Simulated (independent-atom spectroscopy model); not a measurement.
# Ba₂NaReO₆: electron mean free paths

Material: Ba₂NaReO₆, density 6.79 g/cm³ (from a cell in the Crystallography Open Database). Computed with TPP-2M (inelastic) and free-atom Dirac partial waves (elastic, transport); the effective attenuation length for overlayers is L = λ(1 − 0.738 ω) with albedo ω = λ/(λ + λ_tr). The TPP-2M gap parameter is set to 0, which shortens the paths if the solid is an insulator. Both formulas are extrapolated above 2 keV.

TPP-2M valence count per formula unit: 48; free-electron plasmon energy 21.6 eV.

```
energy (eV)  inelastic λ (nm)  elastic (nm)  transport (nm)  albedo  attenuation length (nm)
        100             0.488         0.259           0.815   0.375                    0.353
        200             0.640         0.381            1.42   0.311                    0.493
        748              1.49         0.795            4.33   0.257                     1.21
       1000              1.85         0.941            5.88   0.240                     1.53
       1100              1.99         0.996            6.58   0.232                     1.65
       1400              2.40          1.15            8.72   0.216                     2.01
       5000              6.67          2.56            47.0   0.124                     6.06
       8000              9.88          3.50            93.7   0.095                     9.18
```
